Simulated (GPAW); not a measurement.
SiO2:

```xyz
6
Lattice="-2.4773 2.4773 3.6557 2.4773 -2.4773 3.6557 2.4773 2.4773 -3.6557" Properties=species:S:1:pos:R:3 pbc="T T T"
Si    0.0000    2.4773    1.8278
Si    0.0000    0.0000    0.0000
O    -0.4795    3.7159    0.9139
O    -1.2386    1.9978    2.7418
O     1.2386    2.9568    2.7418
O     0.4795    1.2386    0.9139
```

The cell comes from a database or a generator and needn't be the stable form of this composition.

```yaml
Program: GPAW 26.7.0
Task: relaxation of cell and atoms
Functional: RPBE
Potentials_or_basis: the program's PAW data sets (release 1.2.1) made for this functional
Cutoff: 800 eV
Basis: pw
k_mesh: 5 × 5 × 5
Occupations: fermi-dirac, width 0.05 eV
Spin: no spin polarisation
```

At the start: pressure 10.0 GPa; volume 14.96 Å³/atom.

**Question.** Where does the relaxation end?

**Answer.** Over 17 steps the energy falls by 28.2 meV/atom and the volume is 15.94 Å³/atom (+6.6 %); space group I-42d (No. 122, to 0.05 Å).

Step by step:
| step | energy change (eV) | largest force (eV/Å) | pressure (GPa) | volume (Å³) |
| --- | --- | --- | --- | --- |
| 1 | 0.0000 | 0.6500 | 10.02 | 89.74 |
| 2 | -0.0559 | 0.5158 | 8.01 | 90.34 |
| 3 | -0.1590 | 0.0276 | 0.59 | 92.82 |
| 4 | -0.1594 | 0.0409 | 0.41 | 92.91 |
| 5 | -0.1600 | 0.0581 | 0.14 | 93.11 |
| 6 | -0.1615 | 0.0762 | -0.21 | 93.52 |
| 7 | -0.1639 | 0.0821 | -0.54 | 94.23 |
| 8 | -0.1663 | 0.0610 | -0.56 | 94.91 |
| 9 | -0.1675 | 0.0245 | -0.25 | 95.20 |
| 10 | -0.1677 | 0.0046 | -0.01 | 95.15 |
| 11 | -0.1677 | 0.0012 | 0.05 | 95.11 |
| 12 | -0.1677 | 0.0030 | 0.12 | 95.06 |
| 13 | -0.1678 | 0.0084 | 0.21 | 95.02 |
| 14 | -0.1680 | 0.0136 | 0.29 | 95.04 |
| 15 | -0.1685 | 0.0144 | 0.29 | 95.23 |
| 16 | -0.1689 | 0.0081 | 0.15 | 95.51 |
| 17 | -0.1690 | 0.0020 | 0.03 | 95.66 |

Final structure:
```cif
data_structure
_symmetry_space_group_name_H-M 'P 1'
_symmetry_Int_Tables_number 1
_cell_length_a 5.1672
_cell_length_b 5.1672
_cell_length_c 5.1672
_cell_angle_alpha 121.240
_cell_angle_beta 121.240
_cell_angle_gamma 87.866
_cell_volume 95.66
loop_
_atom_site_label
_atom_site_type_symbol
_atom_site_fract_x
_atom_site_fract_y
_atom_site_fract_z
_atom_site_occupancy
Si1 Si 0.75000 0.25000 0.50000 1
Si2 Si 0.00000 0.00000 0.00000 1
O1 O 0.87501 0.03009 0.65509 1
O2 O 0.78009 0.12499 0.15509 1
O3 O 0.96991 0.62500 0.84491 1
O4 O 0.37500 0.21991 0.34491 1
```

Caveat: the k mesh is coarse; the real-space grid changes only in steps as the cell moves.

Timing: the RPBE cell relaxation behind this (6 atoms in its input) needed 17 min (wall time) on one thread of Arm Neoverse V2. The host was shared, so the time is rough.
